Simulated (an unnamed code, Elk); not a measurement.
**Density of states of NbN**

```cif
data_structure
_symmetry_space_group_name_H-M 'P6_3/mmc'
_symmetry_Int_Tables_number 194
_cell_length_a 2.9670
_cell_length_b 2.9670
_cell_length_c 5.5380
_cell_angle_alpha 90.000
_cell_angle_beta 90.000
_cell_angle_gamma 120.000
_cell_volume 42.22
loop_
_atom_site_label
_atom_site_type_symbol
_atom_site_symmetry_multiplicity
_atom_site_Wyckoff_symbol
_atom_site_fract_x
_atom_site_fract_y
_atom_site_fract_z
_atom_site_occupancy
Nb1 Nb 2 c 0.33333 0.66667 0.25000 1
N1 N 2 a 0.00000 0.00000 0.00000 1
```

The runs use the primitive cell with vectors (2.967, 0.000, 0.000), (-1.484, 2.569, 0.000), (0.000, 0.000, 5.538) Å, to which the k mesh refers.

The cell comes from COD entry 1539168, which wasn't checked; take it as a given geometry.

All numbers below come from DFT, PBE, all-electron APW+lo, Dirac cores, scalar-relativistic bands in Elk 11.2.3 with local patches.

Sampling and basis: a Γ-centred 11×11×5 k mesh, Fermi–Dirac smearing of 0.0272 eV, R·Kmax = 8 on the mean sphere radius, lmax = 10, no spin polarisation; the unnamed code's LAPW agrees with Elk's plain run of this crystal in finding no gap (where the two part, Elk's levels and gaps are left out).

(1) Which of the resolved shells contributes most within 0.3 eV of the Fermi level?

(2) Where is the centre of the filled Nb d states between -15 eV and the top of the filled states?

(3) Tabulate the density of states.

## Answers

(1) Nb d, with 60 % of all states there; N p follows with 7 %.

(2) -3.81 eV from the Fermi level.

(3) States per eV and cell, averaged over 0.6 eV, from -9.0 to 5.9 eV, with energies (bin centres) from the Fermi level; empty bins are left out. The partial columns, the largest 4 alone, are parts inside the muffin-tin spheres by angular momentum, or the part between the spheres (interstitial), summed over atoms of an element.
```json
{"E (eV)": "-8.8", "total": "0.04", "Nb d": "0.01", "interstitial": "0.02", "N p": "0.01", "Nb p": "0.00"}
{"E (eV)": "-8.2", "total": "0.67", "Nb d": "0.09", "interstitial": "0.31", "N p": "0.21", "Nb p": "0.01"}
{"E (eV)": "-7.6", "total": "2.19", "Nb d": "0.34", "interstitial": "0.96", "N p": "0.72", "Nb p": "0.04"}
{"E (eV)": "-7.1", "total": "3.21", "Nb d": "0.58", "interstitial": "1.30", "N p": "1.12", "Nb p": "0.10"}
{"E (eV)": "-6.5", "total": "3.38", "Nb d": "0.66", "interstitial": "1.29", "N p": "1.25", "Nb p": "0.13"}
{"E (eV)": "-5.9", "total": "2.98", "Nb d": "0.61", "interstitial": "1.08", "N p": "1.15", "Nb p": "0.07"}
{"E (eV)": "-5.3", "total": "2.41", "Nb d": "0.46", "interstitial": "0.84", "N p": "1.00", "Nb p": "0.07"}
{"E (eV)": "-4.8", "total": "3.96", "Nb d": "0.70", "interstitial": "1.35", "N p": "1.72", "Nb p": "0.13"}
{"E (eV)": "-4.2", "total": "1.57", "Nb d": "0.26", "interstitial": "0.52", "N p": "0.72", "Nb p": "0.05"}
{"E (eV)": "-3.6", "total": "0.40", "Nb d": "0.07", "interstitial": "0.13", "N p": "0.18", "Nb p": "0.01"}
{"E (eV)": "-3.0", "total": "0.67", "Nb d": "0.26", "interstitial": "0.25", "N p": "0.12", "Nb p": "0.01"}
{"E (eV)": "-2.4", "total": "1.15", "Nb d": "0.51", "interstitial": "0.43", "N p": "0.17", "Nb p": "0.02"}
{"E (eV)": "-1.9", "total": "1.27", "Nb d": "0.59", "interstitial": "0.45", "N p": "0.18", "Nb p": "0.02"}
{"E (eV)": "-1.3", "total": "1.61", "Nb d": "0.86", "interstitial": "0.53", "N p": "0.17", "Nb p": "0.02"}
{"E (eV)": "-0.7", "total": "1.42", "Nb d": "0.77", "interstitial": "0.46", "N p": "0.14", "Nb p": "0.03"}
{"E (eV)": "-0.1", "total": "0.96", "Nb d": "0.56", "interstitial": "0.29", "N p": "0.07", "Nb p": "0.02"}
{"E (eV)": "0.5", "total": "0.56", "Nb d": "0.39", "interstitial": "0.14", "N p": "0.02", "Nb p": "0.01"}
{"E (eV)": "1.0", "total": "1.54", "Nb d": "1.03", "interstitial": "0.34", "N p": "0.12", "Nb p": "0.00"}
{"E (eV)": "1.6", "total": "3.17", "Nb d": "2.06", "interstitial": "0.68", "N p": "0.29", "Nb p": "0.01"}
{"E (eV)": "2.2", "total": "3.88", "Nb d": "2.68", "interstitial": "0.74", "N p": "0.28", "Nb p": "0.02"}
{"E (eV)": "2.8", "total": "4.04", "Nb d": "2.66", "interstitial": "0.75", "N p": "0.38", "Nb p": "0.03"}
{"E (eV)": "3.3", "total": "4.89", "Nb d": "3.12", "interstitial": "0.85", "N p": "0.60", "Nb p": "0.04"}
{"E (eV)": "3.9", "total": "3.09", "Nb d": "1.93", "interstitial": "0.51", "N p": "0.48", "Nb p": "0.03"}
{"E (eV)": "4.5", "total": "2.86", "Nb d": "1.73", "interstitial": "0.46", "N p": "0.54", "Nb p": "0.03"}
{"E (eV)": "5.1", "total": "2.53", "Nb d": "1.43", "interstitial": "0.39", "N p": "0.60", "Nb p": "0.02"}
{"E (eV)": "5.7", "total": "1.32", "Nb d": "0.67", "interstitial": "0.22", "N p": "0.35", "Nb p": "0.01"}
```

Wall times with 4 atoms in the input: unnamed code, 1.7 min, on one thread of Arm Neoverse V1. The hosts were shared with other jobs. The unnamed code was a development build.
